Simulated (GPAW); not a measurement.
GaS, 4 atoms in the cell. Symmetry: R-3m, No. 166, trigonal system. The conventional cell has a = 3.604 Å, b = 3.604 Å, c = 23.968 Å, α = 90.00°, β = 90.00°, γ = 120.00°. Ga (site symmetry 3m) has 3 S at 2.34 Å and 1 Ga at 2.44 Å as nearest neighbours. Around S (site symmetry 3m) lie 3 Ga at 2.34 Å. Measurements of this composition are mostly on another form, of space group No. 194.

| Quantity | Value |
| --- | --- |
| Program | GPAW 26.7.0 |
| Task | single point |
| Functional | PBE |
| Potentials or basis | GPAW PAW data sets (gpaw-data 1.2.1) |
| Cutoff | 600 eV |
| Basis | pw |
| k mesh | 9 × 9 × 9 |
| Occupations | fermi-dirac, width 0.05 eV |
| Spin | no spin polarisation |
| Maxiter | 150 |

Potentials or basis: GPAW PAW data sets (gpaw-data 1.2.1), pw.

Run with:

```sh
$ OMP_NUM_THREADS=1 python run.py
```

Hardware: 1 thread of Arm Neoverse V2, with other jobs on the host.

Question: Estimate the wall time of this run.

Answer: Run time: 6 min on 1 thread of Arm Neoverse V2 (shared host), peak memory 0.41 GiB. Counts: scf iterations 11, plane waves 3027, bands 20, k points 85.
